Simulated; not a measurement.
# TaS2: equation of state with RPBE

Crystal: TaS2.

```xyz
3
Lattice="3.3500 0.0000 0.0000 -1.6750 2.9012 0.0000 0.0000 0.0000 5.8600" Properties=species:S:1:pos:R:3 pbc="T T T"
Ta    0.0000    0.0000    0.0000
S     1.6750    0.9671    4.3950
S     0.0000    1.9341    1.4650
```

- Program: an electronic-structure code
- Task: equation of state
- Functional: RPBE
- Potentials or basis: built-in PAW
- Cutoff: 420 eV
- Density cutoff: 1680 eV
- k mesh: 9 × 9 × 5
- Occupations: fermi-dirac, width 0.05 eV
- Spin: no spin polarisation

| Property | Result |
| --- | --- |
| Equilibrium volume | 20.69 Å³/atom (rough: see the caveat) |
| Bulk modulus at fixed shape and positions | 116 GPa (rough) |

Energy against volume, from the lowest point:
| volume (Å³/atom) | energy (meV/atom) |
| --- | --- |
| 17.845 | 176.19 |
| 18.225 | 126.07 |
| 18.605 | 85.33 |
| 18.984 | 53.10 |
| 19.364 | 28.59 |
| 19.744 | 11.11 |
| 20.123 | 0.00 |

All runs of the series together: 6.8 s on 2 threads of Intel(R) Xeon(R) Platinum 8488C (Sapphire Rapids), with other jobs on the host.

Caveat: the potentials were made for another functional, which shifts forces and pressure; the minimum lies near or beyond the end of the volumes run; the cell was scaled at fixed shape and fractional positions, which overstates the stiffness of a crystal with free parameters, most of all of layers and chains; this functional lacks dispersion, which binds the layers, so the pressure and a relaxed spacing across them are unreliable. Spin-orbit coupling is left out, which matters for the levels of Ta.
